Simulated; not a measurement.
# ZnSiAs2: short molecular dynamics of a 8-atom cell

Aim: follow the atoms of ZnSiAs2 (database structure) in time, from their lattice sites. Runs: PBEsol, 20 steps of 1 fs under a Langevin thermostat at 1300 K; r2SCAN, 40 steps of 2 fs under a Langevin thermostat at 450 K. The cell is a 1×1×1 supercell of the structure relaxed with r2SCAN.

Program: an electronic-structure code. Level of theory: DFT, plane waves, PAW, no spin polarisation. These are calculated values, not measurements.

## (1) The starting structure

The cell holds 8 atoms (As4Si2Zn2): a = 6.751 Å, b = 6.751 Å, c = 6.751 Å, α = 130.95°, β = 130.95°, γ = 71.90°.

As a file:

```
CELL_PARAMETERS angstrom
-2.80220 2.80220 5.46498
2.80220 -2.80220 5.46498
2.80220 2.80220 -5.46498
ATOMIC_POSITIONS crystal
Zn 0.00000 0.00000 0.00000
Zn 0.75000 0.25000 0.50000
Si 0.50000 0.50000 0.00000
Si 0.25000 0.75000 0.50000
As 0.87500 0.86214 0.48714
As 0.13786 0.62500 0.01286
As 0.61214 0.12500 0.98714
As 0.37500 0.38786 0.51286
```

## (2) Run 1: PBEsol

input.yaml reads:

```yaml
crystal:
  lattice:
    - [-2.8022015652, 2.8022015652, 5.4649847513]
    - [2.8022015652, -2.8022015652, 5.4649847513]
    - [2.8022015652, 2.8022015652, -5.4649847513]
  atoms:
    - { symbol: Zn, position: [0.0, 0.0, 0.0] }
    - { symbol: Zn, position: [0.75, 0.25, 0.5] }
    - { symbol: Si, position: [0.5, 0.5, 0.0] }
    - { symbol: Si, position: [0.25, 0.75, 0.5] }
    - { symbol: As, position: [0.875, 0.8621413946, 0.4871413946] }
    - { symbol: As, position: [0.1378586054, 0.625, 0.0128586054] }
    - { symbol: As, position: [0.6121413946, 0.125, 0.9871413946] }
    - { symbol: As, position: [0.375, 0.3878586054, 0.5128586054] }
kpoints:
  mp_grid: { grid: [4, 4, 4] }
hamiltonian:
  xc: pbesol
scf:
  occupations: { method: fermi_dirac, width: 0.112 }
md:
  ensemble: nvt_langevin
  temperature: 1300
  timestep: 1.0
  n_steps: 20
  initial_velocities: maxwell_boltzmann
  seed: 7918
```

The run is started by

```sh
$ dft run input.yaml --threads 4 --pin off --max-ram 4608MiB --backend cpu --events-out ev --progress --plain --runs-dir out
```

Standard output, shortened:

```text
Warning: md: disabling space-group detection — thermal motion breaks the input geometry's symmetry, so no spatial operation reduces the k-mesh or symmetrises the density; time reversal is kept, so that k and −k are solved as one point where they differ and the mesh holds both, and exact [...]
Warning: RAYON_NUM_THREADS=4 ignored (pool sized by the plan → 4); use --threads N
[...]
Pseudopotentials: kind: paw
Pseudopotential: Zn, paw, valence charge 12, recommended cutoff 420 eV (normal), Zn.paw
Pseudopotential: Si, paw, valence charge 4, recommended cutoff 420 eV (normal), Si.paw
Pseudopotential: As, paw, valence charge 15, recommended cutoff 420 eV (normal), As.paw
Functional definition: PBEsol
[...]
Crystal: 8 atoms, lattice volume = 171.652 Å³
Basis set: ecut = 420 eV, 3387 PW (Γ), exchange–correlation on 96×96×96 points (8 copies of the dense FFT grid, shifted against one another)
Bands: 56, of which v1, the nominal top of the filled ones, is band 46 counted from 1 (45 counted from 0)
Symmetry: 1 space group operations
k-points: 36 of 64 (time reversal used)
[...]
SCF iter   1: F=—  HF=-27058.272708 eV  |F-HF|=—  |Δ(HF+E_count)|=         —  Δρ=3.00e-3  dr2=1.55e-2  ethr=1.77e-3  ⟨swp⟩=7.3  Hψ=8301  notcnv=0
[...]
md step     0: t =     0.00 fs  T =  1137.5 K  F+E_penalty+E_count = -27058.26656717 eV  E_kin = 1.176266 eV  (9 SCF iters)
[...]
md step     6: t =     6.00 fs  T =  1227.2 K  F+E_penalty+E_count = -27058.10426942 eV  E_kin = 1.269016 eV  (5 SCF iters)
[...]
md step     7: t =     7.00 fs  T =  1259.5 K  F+E_penalty+E_count = -27058.04345804 eV  E_kin = 1.302469 eV  (4 SCF iters)
SCF iter   1: F=—  HF=-27057.975294 eV  |F-HF|=—  |Δ(HF+E_count)|=         —  Δρ=4.84e-5  dr2=2.53e-6  ethr=4.45e-8  ⟨swp⟩=3.7  Hψ=6280  notcnv=0  defer=28
```

## (3) More of the same log: nvt_langevin at 1300 K

Output, continued, shortened:

```text
[...]
SCF iter   2: F=—  HF=-27057.975263 eV  |F-HF|=—  |Δ(HF+E_count)|=   3.08e-5  Δρ=2.42e-5  dr2=6.26e-7  ethr=2.76e-9  ⟨swp⟩=2.3  Hψ=3149  notcnv=0  defer=27
[...]
md step     8: t =     8.00 fs  T =  1159.7 K  F+E_penalty+E_count = -27057.97526329 eV  E_kin = 1.199215 eV  (4 SCF iters)
[...]
md step    11: t =    11.00 fs  T =   744.0 K  F+E_penalty+E_count = -27057.75781389 eV  E_kin = 0.769393 eV  (4 SCF iters)
[...]
md step    14: t =    14.00 fs  T =   611.1 K  F+E_penalty+E_count = -27057.55898340 eV  E_kin = 0.631965 eV  (5 SCF iters)
[...]
md step    17: t =    17.00 fs  T =   406.9 K  F+E_penalty+E_count = -27057.38701562 eV  E_kin = 0.420754 eV  (4 SCF iters)
[...]
md step    19: t =    19.00 fs  T =   433.5 K  F+E_penalty+E_count = -27057.31737053 eV  E_kin = 0.448270 eV  (5 SCF iters)
[...]
md step    20: t =    20.00 fs  T =   446.4 K  F+E_penalty+E_count = -27057.29176877 eV  E_kin = 0.461585 eV  (7 SCF iters)
SCF converged after 7 iterations
Free energy (F): -27057.291769 eV
[...]
E sigma→0 (E₀):  -27057.288907 eV
Entropy (-TS):   -0.005723 eV (-0.715 meV/atom)
Fermi energy:    8.319397 eV
[...]
--- Forces (eV/Å), atoms counted from 1 ---
  atom   1  Zn    -0.24057691    -0.92976724    -0.45122060
  atom   2  Zn    -0.05429721    -0.33667317     1.07503856
  atom   3  Si    -3.32794379     2.57353420     2.21584185
  atom   4  Si    -0.15580301     1.29808988     1.25882055
  atom   5  As    -0.30526833    -0.35976146    -0.77465224
  atom   6  As     1.72934560    -2.25829965    -2.79629561
  atom   7  As     0.46925978    -0.57661201    -0.70085102
  atom   8  As     1.88528549     0.58949192     0.17331985
[...]
--- MD trajectory: 20 steps, t = 0.0 → 20.0 fs ---
  final state: T = 446.4 K   F+E_penalty+E_count = -27057.29176877 eV   E_kin = 0.461585 eV
```

Wall time 3.5 min (4 threads of Arm Neoverse N1, shared host); peak memory 0.84 GiB.

## (4) The trajectory

The trajectory, step by step (energies from step 0); msd is the mean square displacement from the start, the centre of mass held:

```csv
time (fs),T (K),potential energy change (meV/atom),msd Si (Å²),msd As (Å²),msd Zn (Å²)
0.0,1138,0.0,0.000,0.000,0.000
1.0,1194,0.5,0.000,0.000,0.000
2.0,1159,2.0,0.001,0.000,0.000
3.0,1164,4.7,0.002,0.000,0.000
4.0,1217,8.5,0.003,0.000,0.000
5.0,1241,13.8,0.005,0.001,0.001
6.0,1227,20.3,0.007,0.001,0.001
7.0,1260,27.9,0.010,0.002,0.001
8.0,1160,36.4,0.012,0.002,0.001
9.0,1065,45.5,0.015,0.003,0.002
10.0,905,54.7,0.018,0.003,0.002
11.0,744,63.6,0.021,0.004,0.002
12.0,737,72.1,0.023,0.004,0.003
13.0,680,80.3,0.026,0.005,0.003
14.0,611,88.4,0.028,0.006,0.004
15.0,534,96.5,0.030,0.006,0.004
16.0,448,103.9,0.033,0.007,0.005
17.0,407,109.9,0.034,0.007,0.005
18.0,397,114.9,0.036,0.008,0.006
19.0,433,118.6,0.037,0.008,0.006
20.0,446,121.8,0.038,0.009,0.007
```

time (fs), T (K) and a bar:
```
      0.0       1138 ##########################
      1.0       1194 ############################
      2.0       1159 ###########################
      3.0       1164 ###########################
      4.0       1217 #############################
      5.0       1241 #############################
      6.0       1227 #############################
      7.0       1260 ##############################
      8.0       1160 ###########################
      9.0       1065 #######################
     10.0        905 ##################
     11.0        744 ############
     12.0        737 ############
     13.0        680 ##########
     14.0        611 #######
     15.0        534 #####
     16.0        448 ##
     17.0        407 
     18.0        397 
     19.0        433 #
     20.0        446 ##
```

## (5) Positions and forces

Extended XYZ, with forces in eV/Å:

```xyz
8
Lattice="-2.802 2.802 5.465 2.802 -2.802 5.465 2.802 2.802 -5.465" Properties=species:S:1:pos:R:3:forces:R:3 pbc="T T T" time_fs=2.0 T=1159 dE=0.0163
Zn    0.000    0.009   -0.001   -0.008   -0.053    0.025
Zn    0.006    2.801    2.725   -0.052    0.016    0.123
Si    0.021   -0.017    5.445   -0.345    0.285    0.324
Si    2.797   -0.020    2.723    0.051    0.275    0.071
As    1.337    1.403    6.832    0.059   -0.118   -0.115
As    1.404   -1.322    4.108    0.083   -0.401   -0.238
As    1.393    4.133   -1.360    0.066   -0.018   -0.115
As    1.460    1.400    1.367    0.146    0.014   -0.076
8
Lattice="-2.802 2.802 5.465 2.802 -2.802 5.465 2.802 2.802 -5.465" Properties=species:S:1:pos:R:3:forces:R:3 pbc="T T T" time_fs=5.0 T=1241 dE=0.1101
Zn    0.000    0.024    0.001   -0.027   -0.163    0.024
Zn    0.012    2.800    2.712   -0.107    0.025    0.329
Si    0.053   -0.045    5.420   -0.956    0.801    0.825
Si    2.789   -0.047    2.705    0.112    0.612    0.250
As    1.351    1.403    6.833   -0.030   -0.242   -0.273
As    1.405   -1.312    4.125    0.345   -0.869   -0.707
As    1.385    4.136   -1.351    0.149   -0.216   -0.275
As    1.441    1.395    1.369    0.515    0.052   -0.174
8
Lattice="-2.802 2.802 5.465 2.802 -2.802 5.465 2.802 2.802 -5.465" Properties=species:S:1:pos:R:3:forces:R:3 pbc="T T T" time_fs=8.0 T=1160 dE=0.2913
Zn   -0.003    0.038    0.004   -0.058   -0.294   -0.017
Zn    0.017    2.803    2.700   -0.127   -0.003    0.527
Si    0.086   -0.075    5.399   -1.690    1.420    1.370
Si    2.789   -0.069    2.683    0.110    0.870    0.480
As    1.366    1.398    6.832   -0.115   -0.320   -0.418
As    1.406   -1.300    4.141    0.779   -1.401   -1.307
As    1.380    4.140   -1.341    0.241   -0.400   -0.411
As    1.422    1.385    1.369    0.861    0.129   -0.224
8
Lattice="-2.802 2.802 5.465 2.802 -2.802 5.465 2.802 2.802 -5.465" Properties=species:S:1:pos:R:3:forces:R:3 pbc="T T T" time_fs=10.0 T=905 dE=0.4376
Zn   -0.004    0.048    0.006   -0.095   -0.390   -0.063
Zn    0.022    2.808    2.695   -0.139   -0.037    0.649
Si    0.103   -0.093    5.391   -2.143    1.801    1.679
Si    2.789   -0.083    2.666    0.078    1.020    0.651
As    1.376    1.394    6.832   -0.155   -0.356   -0.514
As    1.407   -1.292    4.151    1.075   -1.717   -1.690
As    1.376    4.143   -1.336    0.306   -0.502   -0.487
As    1.409    1.379    1.370    1.072    0.181   -0.226
8
Lattice="-2.802 2.802 5.465 2.802 -2.802 5.465 2.802 2.802 -5.465" Properties=species:S:1:pos:R:3:forces:R:3 pbc="T T T" time_fs=12.0 T=737 dE=0.5764
Zn   -0.005    0.056    0.009   -0.134   -0.487   -0.129
Zn    0.025    2.814    2.692   -0.137   -0.090    0.750
Si    0.118   -0.107    5.388   -2.518    2.101    1.920
Si    2.794   -0.094    2.652   -0.001    1.138    0.809
As    1.384    1.391    6.832   -0.179   -0.391   -0.605
As    1.407   -1.288    4.159    1.336   -1.956   -2.011
As    1.372    4.143   -1.330    0.362   -0.557   -0.546
As    1.396    1.372    1.369    1.269    0.243   -0.188
8
Lattice="-2.802 2.802 5.465 2.802 -2.802 5.465 2.802 2.802 -5.465" Properties=species:S:1:pos:R:3:forces:R:3 pbc="T T T" time_fs=15.0 T=534 dE=0.7720
Zn   -0.008    0.067    0.017   -0.182   -0.648   -0.248
Zn    0.029    2.824    2.684   -0.130   -0.185    0.896
Si    0.141   -0.120    5.387   -2.999    2.422    2.198
Si    2.796   -0.105    2.639   -0.084    1.262    0.952
As    1.395    1.388    6.834   -0.233   -0.392   -0.694
As    1.411   -1.286    4.168    1.615   -2.228   -2.404
As    1.368    4.140   -1.321    0.444   -0.574   -0.623
As    1.377    1.364    1.365    1.569    0.344   -0.078
8
Lattice="-2.802 2.802 5.465 2.802 -2.802 5.465 2.802 2.802 -5.465" Properties=species:S:1:pos:R:3:forces:R:3 pbc="T T T" time_fs=18.0 T=397 dE=0.9190
Zn   -0.012    0.075    0.023   -0.218   -0.809   -0.368
Zn    0.027    2.834    2.677   -0.098   -0.276    1.005
Si    0.159   -0.127    5.391   -3.302    2.595    2.299
Si    2.789   -0.109    2.624   -0.112    1.295    1.120
As    1.400    1.388    6.836   -0.277   -0.369   -0.736
As    1.413   -1.289    4.179    1.763   -2.336   -2.699
As    1.364    4.138   -1.315    0.474   -0.582   -0.678
As    1.362    1.358    1.358    1.769    0.483    0.058
8
Lattice="-2.802 2.802 5.465 2.802 -2.802 5.465 2.802 2.802 -5.465" Properties=species:S:1:pos:R:3:forces:R:3 pbc="T T T" time_fs=20.0 T=446 dE=0.9748
Zn   -0.014    0.080    0.027   -0.241   -0.930   -0.451
Zn    0.026    2.841    2.674   -0.054   -0.337    1.075
Si    0.163   -0.127    5.400   -3.328    2.574    2.216
Si    2.787   -0.110    2.614   -0.156    1.298    1.259
As    1.403    1.390    6.838   -0.305   -0.360   -0.775
As    1.415   -1.293    4.187    1.729   -2.258   -2.796
As    1.364    4.137   -1.312    0.469   -0.577   -0.701
As    1.351    1.354    1.353    1.885    0.589    0.173
```

## (6) Run 2: r2SCAN

Edit input.yaml of step 2 so:

```diff
@@ -17,11 +17,11 @@
 hamiltonian:
-  xc: pbesol
+  xc: r2scan
 scf:
-  occupations: { method: fermi_dirac, width: 0.112 }
+  occupations: { method: fermi_dirac, width: 0.039 }
 md:
   ensemble: nvt_langevin
-  temperature: 1300
-  timestep: 1.0
-  n_steps: 20
+  temperature: 450
+  timestep: 2.0
+  n_steps: 40
   initial_velocities: maxwell_boltzmann
-  seed: 7918
+  seed: 2138
```

The run is started by

```sh
$ dft run input.yaml --threads 4 --pin off --max-ram 4608MiB --backend cpu --events-out ev --progress --plain --runs-dir out
```

Standard output:

```text
Warning: md: disabling space-group detection — thermal motion breaks the input geometry's symmetry, so no spatial operation reduces the k-mesh or symmetrises the density; time reversal is kept, so that k and −k are solved as one point where they differ and the mesh holds both, and exact exchange and, on two spinor components, a DFT+U term hold to it where the run has them: on two components no moment then forms, and a state that bears one, which a typed moment (crystal.atoms[].spin; refused beside efield: under a hybrid functional) reaches, can lie lower, under hf by electronvolts; crystal.symmetry.detect: false (a key that needs symmetry detection or time reversal refuses this as the deck is read) with time_reversal: false beside it drops time reversal too
Warning: RAYON_NUM_THREADS=4 ignored (pool sized by the plan → 4); use --threads N
Engine: dft, aarch64-unknown-linux-gnu
Pseudopotentials: kind: paw
Pseudopotential: Zn, paw, valence charge 12, recommended cutoff 500 eV (meta_gga), Zn.paw
Pseudopotential: Si, paw, valence charge 4, recommended cutoff 500 eV (meta_gga), Si.paw
Pseudopotential: As, paw, valence charge 15, recommended cutoff 500 eV (meta_gga), As.paw
Functional definition: r2SCAN
  parameter k0 = 0.174
  parameter k1 = 0.065
  parameter a1 = 4.9479
  exchange = r2scan_x(k0 = k0, k1 = k1, a1 = a1)
  correlation = r2scan_c
Crystal: 8 atoms, lattice volume = 171.652 Å³
Basis set: ecut = 500 eV, 4363 PW (Γ), exchange–correlation on 200×200×200 points (64 copies of the dense FFT grid, shifted against one another)
Bands: 56, of which v1, the nominal top of the filled ones, is band 46 counted from 1 (45 counted from 0)
Symmetry: 1 space group operations
k-points: 36 of 64 (time reversal used)
Non-local potential: Zn, projectors of the file, l = 0: 2, l = 1: 2, l = 2: 3, l = 3: 1
Non-local potential: Si, projectors of the file, l = 0: 2, l = 1: 2, l = 2: 2
Non-local potential: As, projectors of the file, l = 0: 2, l = 1: 2, l = 2: 3, l = 3: 1
PAW form: soft (Blöchl's): semilocal exchange-correlation on the pseudo side does not see the compensation charge
PAW frozen core: Zn, regenerated for the run's functional (the file was generated under x = pbe(κ = 0.804, μ = 0.2195149727645171), c = pbe(β = 0.06672455060314922))
PAW frozen core: Si, regenerated for the run's functional (the file was generated under x = pbe(κ = 0.804, μ = 0.2195149727645171), c = pbe(β = 0.06672455060314922))
PAW frozen core: As, regenerated for the run's functional (the file was generated under x = pbe(κ = 0.804, μ = 0.2195149727645171), c = pbe(β = 0.06672455060314922))
PAW one-centre angular grid: Zn, 590 points (default); XC on 261 of its mesh's 2673 points in the sphere
PAW one-centre angular grid: Si, 302 points (default); XC on 160 Gauss nodes
PAW one-centre angular grid: As, 590 points (default); XC on 160 Gauss nodes
Initial density: superposition of atomic densities (neutral atoms: chi_scale 0, normalization atom), corrected by the library's trained network
Initial wavefunctions: pseudopotential atomic-orbital guess
Functional: x = r2scan, c = r2scan; τ floored in thin density (d = 2e-4 eV/Å³)
SCF iter   1: F=—  HF=-27390.021483 eV  |F-HF|=—  |Δ(HF+E_count)|=         —  Δρ=1.08e-2  dr2=1.52e-1  dr2_τ=2.56e-2  ethr=1.77e-3  ⟨swp⟩=7.1  Hψ=8365  notcnv=0  defer=12
preconditioner: auto → Resta (q_TF=auto, 2.459 Å⁻¹)  ε∞=4.9  [insulator: Δε(μ)=1.463 eV  Ē_g=10.314 eV  σ=0.039 eV  W_gap=1.00  n_scr=36 (ndim 8)  ℏωp=20.4 eV  f_vac=0.029  D(μ)=0.00/eV (n_scr^D=0)  ε∞_Penn≈4.9]
SCF iter   2: F=—  HF=-27390.029506 eV  |F-HF|=—  |Δ(HF+E_count)|=   8.02e-3  Δρ=2.16e-3  dr2=1.02e-2  dr2_τ=4.58e-4  ethr=1.65e-4  ⟨swp⟩=3.9  Hψ=4425  notcnv=0  defer=118
SCF iter   3: F=—  HF=-27390.023851 eV  |F-HF|=—  |Δ(HF+E_count)|=   5.66e-3  Δρ=2.40e-3  dr2=7.03e-3  dr2_τ=3.67e-5  ethr=1.11e-5  ⟨swp⟩=2.0  Hψ=2932  notcnv=0  defer=82
automatic band count: iteration 3 solves 55 bands in place of 56: the levels show a gap, and the empty bands left out lie too high to hold charge; the band table lists the bands solved (type scf.n_extra_bands for more)
SCF iter   4: F=—  HF=-27390.022924 eV  |F-HF|=—  |Δ(HF+E_count)|=   9.27e-4  Δρ=8.45e-4  dr2=1.20e-3  dr2_τ=8.47e-6  ethr=7.64e-6  ⟨swp⟩=3.0  Hψ=3891  notcnv=0  defer=82
SCF iter   5: F=—  HF=-27390.022572 eV  |F-HF|=—  |Δ(HF+E_count)|=   3.52e-4  Δρ=2.56e-4  dr2=8.61e-5  dr2_τ=9.89e-7  ethr=1.30e-6  ⟨swp⟩=2.0  Hψ=3552  notcnv=0  defer=82
SCF iter   6: F=—  HF=-27390.022593 eV  |F-HF|=—  |Δ(HF+E_count)|=   2.10e-5  Δρ=7.21e-5  dr2=9.28e-6  dr2_τ=5.85e-8  ethr=9.36e-8  ⟨swp⟩=3.0  Hψ=3554  notcnv=0  defer=82
SCF iter   7: F=—  HF=-27390.022595 eV  |F-HF|=—  |Δ(HF+E_count)|=   2.28e-6  Δρ=1.41e-5  dr2=3.52e-7  dr2_τ=2.85e-9  ethr=1.01e-8  ⟨swp⟩=2.0  Hψ=2834  notcnv=0  defer=82
SCF iter   8: F=—  HF=-27390.022585 eV  |F-HF|=—  |Δ(HF+E_count)|=   9.96e-6  Δρ=5.02e-6  dr2=5.13e-8  dr2_τ=2.65e-10  ethr=3.83e-10  ⟨swp⟩=2.0  Hψ=2586  notcnv=0  defer=82
SCF iter   9: F=—  HF=-27390.022585 eV  |F-HF|=—  |Δ(HF+E_count)|=   1.49e-8  Δρ=4.03e-6  dr2=1.62e-8  dr2_τ=1.13e-10  ethr=8.70e-12  ⟨swp⟩=5.0  Hψ=7666  notcnv=0
SCF iter  10: F=-27390.022585 eV  HF=-27390.022585 eV  |F-HF|=1.02e-9  |Δ(HF+E_count)|=   8.56e-9  Δρ=1.32e-6  dr2=2.03e-9  dr2_τ=1.71e-11  ethr=8.70e-12  ⟨swp⟩=5.0  Hψ=6749  notcnv=0
SCF 1 converged in 10 iterations: F = -27390.022585 eV  dr2 = 2.03e-9
md step     0: t =     0.00 fs  T =   393.7 K  F+E_penalty+E_count = -27390.02258538 eV  E_kin = 0.407169 eV  (10 SCF iters)
[... from here on, the SCF cycles and remarks between the steps are left out, and one step in 2 is shown ...]
md step     1: t =     2.00 fs  T =   392.7 K  F+E_penalty+E_count = -27390.01930918 eV  E_kin = 0.406063 eV  (8 SCF iters)
md step     3: t =     6.00 fs  T =   391.1 K  F+E_penalty+E_count = -27389.99306449 eV  E_kin = 0.404403 eV  (8 SCF iters)
md step     5: t =    10.00 fs  T =   405.6 K  F+E_penalty+E_count = -27389.94492125 eV  E_kin = 0.419382 eV  (5 SCF iters)
md step     7: t =    14.00 fs  T =   380.4 K  F+E_penalty+E_count = -27389.88026257 eV  E_kin = 0.393317 eV  (6 SCF iters)
md step     9: t =    18.00 fs  T =   314.8 K  F+E_penalty+E_count = -27389.81686316 eV  E_kin = 0.325556 eV  (5 SCF iters)
md step    11: t =    22.00 fs  T =   332.0 K  F+E_penalty+E_count = -27389.75769831 eV  E_kin = 0.343318 eV  (5 SCF iters)
md step    13: t =    26.00 fs  T =   362.7 K  F+E_penalty+E_count = -27389.69978246 eV  E_kin = 0.375054 eV  (5 SCF iters)
md step    15: t =    30.00 fs  T =   345.2 K  F+E_penalty+E_count = -27389.64774676 eV  E_kin = 0.356936 eV  (6 SCF iters)
md step    17: t =    34.00 fs  T =   317.7 K  F+E_penalty+E_count = -27389.60746139 eV  E_kin = 0.328517 eV  (5 SCF iters)
[... 7 lines left out ...]
Step cancelled. What follows is not a result of the run: it is the report of the last solve that finished, which converged after 5 SCF iterations.
Free energy (F): -27389.607461 eV
Harris-Foulkes:  -27389.607461 eV  (|F-HF|=1.07e-9)
Internal energy: -27389.607461 eV  (E = F + TS)
E sigma→0 (E₀):  -27389.607461 eV
Fermi energy:    8.481139 eV
--- Per-component energies (eV) ---
  E_band       = -1042.686940
  E_kinetic    = 755.516660
  E_local      = -11894.739219  (includes V_loc(G=0)·N_el)
  E_nonlocal   = -1401.391069
  E_hartree    = 5976.913714
  E_xc         = -649.582357
  E_vxc        = -547.358361  (∫ρ·V_xc dr)
  E_paw        = -12124.314892  (= ΣΔE_a)
  E_vpaw       = 63.585048  (= ΣTr[D̂ρ^β])
  E_aug_tail   = -0.000122  (compensation charges beyond the density's cutoff)
  E_vtau       = 27.872402  (kinetic-family band-sum trace: ∫τ·v_τ [+ j·A + Jᵃ·Aᵃ] dr)
  E_ewald      = -8045.662442
  E_core_change = -6.347734  (= ΣΔE_core)
  E_smearing   = -0.000000  (= −TS)
  E_closure    = 0.000000  (closes the sum)
  Σ components = -27389.607461   (vs F -27389.607461, Δ=0.00e0)
--- Forces (eV/Å), atoms counted from 1 ---
  atom   1  Zn     0.56031453    -0.18836658     0.76782452
  atom   2  Zn    -1.18275215     0.63021870     0.23202472
  atom   3  Si    -0.02575929    -0.70875522     0.01169813
  atom   4  Si    -0.36033780     0.74542766     0.01670222
  atom   5  As    -0.29611791    -0.16830763     0.00749879
  atom   6  As    -0.14059353     1.31242930     0.48843681
  atom   7  As    -0.12711565    -0.42766763    -0.01249360
  atom   8  As     1.57237143    -1.19497631    -1.51168502
  max |Σ_I F_I| component: 9.62e-6 eV/Å
End of that report.
Error: SIGTERM received: cancelled by the caller after 5 completed SCF iterations
```

It took 7.6 min on 4 threads of Arm Neoverse N1, shared host.

(Part 1 of 2 ends here.)
